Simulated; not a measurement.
## Stress against strain in PbS

```
CELL_PARAMETERS angstrom
0.00000 2.96500 2.96500
2.96500 0.00000 2.96500
2.96500 2.96500 0.00000
ATOMIC_POSITIONS crystal
Pb 0.00000 0.00000 0.00000
S 0.50000 0.50000 0.50000
```

Atom numbers follow the list: Pb1, S2.

The conventional cell has a = 5.930 Å, b = 5.930 Å, c = 5.930 Å, α = 90.00°, β = 90.00°, γ = 90.00°. Around Pb (atom 1) lie 6 S at 2.96 Å. S (atom 2) is surrounded by 6 Pb at 2.96 Å.

The cell is COD entry 9000001, as deposited and not checked against the literature; nothing was relaxed.

Spin–orbit coupling is left out, though it moves levels of the heavy atoms by tenths of an eV or more.

The calculation used an electronic-structure code, DFT, PBE, all-electron LAPW, scalar-relativistic.

Sampling and basis: a Γ-centred 8×8×8 k mesh, Fermi–Dirac smearing of 0.01 eV, basis error target 0.5 meV/atom, no spin polarisation.

The strain is applied along the Cartesian axes of the cell as listed (the other components stay zero). Fractional coordinates are held (clamped ions).

σ is the change of stress from the unstrained cell, whose pressure is 2.29 GPa (positive in compression); in σ tension is positive, so slopes are stress–strain coefficients at that pressure.

Only quantities that a quadratic follows smoothly over the whole series are listed; rougher ones are left out.

```
    εzz  σzz (GPa)  σxx (GPa)
-0.0300      -5.42      -0.58
-0.0200      -3.40      -0.38
 0.0000       0.00       0.00
 0.0100       1.41       0.19
 0.0200       2.65       0.37
 0.0300       3.73       0.55
```

**Question.** Fit the series and read off the stiffness at zero strain.

**Answer.** Least-squares fits y = p0 + p1 x + p2 x² to the rows give σzz (GPa): p1 = 152, p2 = -930; σxx (GPa): p1 = 18.8, p2 = -19. So C11 = 152 GPa and C12 = 19 GPa, which gives B = (C11 + 2 C12)/3 = 63 GPa.

**Question.** One run, at εzz = -0.0100, is withheld. Predict its row.

**Answer.** The fits give -1.62, -0.19; the run gave -1.60, -0.19.

Time and hardware: 7 timed runs behind this (inputs of 2 atoms) took 14 to 18 s of wall time each (median 15 s), on one thread of Arm Neoverse V2 (where recorded). Some hosts were shared, so the times are rough. The program was a development build.
